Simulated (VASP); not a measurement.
Write the native input for VASP 6.6.1 that does the following.

```yaml
Task: single point
Functional: PBEsol
Potentials_or_basis: VASP PAW PBE potentials, release 64 (Cd, Se, S)
Cutoff: 520 eV
k_mesh: 7 × 7 × 4
Occupations: fermi-dirac, width 0.05 eV
Spin: no spin polarisation
Ladder: free
Further_INCAR_settings: ALGO = Normal; EDIFF = 1e-07; NBANDS = 26
```

The structure of Cd2SeS lies in POSCAR:

```
Cd2SeS
1.0
    4.2976524075      0.0000000000      0.0000000000
   -2.1488262038      3.7218761616      0.0000000000
    0.0000000000      0.0000000000      7.0078730001
Cd Se S
2 1 1
Direct
    0.3258890000      0.6651570000      0.0123900000
   -0.0024350000      0.0026460000      0.4959110000
    0.3434060000      0.6633820000      0.6242510000
    0.0077990000     -0.0048960000      0.1212110000
```

The cell comes from a database or a generator and needn't be the stable form of this composition.

The cell isn't the ideal one: atoms moved at random, drawn with an rms of 0.05 Å.

The input as run:

INCAR

```
PREC = Accurate ; ENCUT = 520
EDIFF = 1E-7 ; ISMEAR = -1
SIGMA = 0.05 ; LREAL = False
LASPH = True ; NELM = 60
ALGO = Normal ; ISIF = 2
LWAVE = False ; LCHARG = False
GGA = PS ; NBANDS = 26
```

KPOINTS

```
regular mesh
0
Gamma
  7 7 4
```

Potentials or basis: VASP PAW PBE potentials, release 64 (Cd, Se, S).

Command:

```console
$ cat potpaw_PBE.64/Cd/POTCAR potpaw_PBE.64/Se/POTCAR potpaw_PBE.64/S/POTCAR > POTCAR
$ mpirun -np 1 vasp_std > vasp.out
```

Results of the run:

```yaml
Pressure: -2.5 GPa
Largest_force: 0.422 eV/Å
Band_gap_on_the_k_mesh: 0.57 eV, direct
```

Caveat: the PAW data sets were made with another functional, which shifts forces and pressure a little.

Run time: 100 s on 1 thread of Intel(R) Xeon(R) 6975P-C (Granite Rapids), on a shared host, peak memory 0.42 GiB.
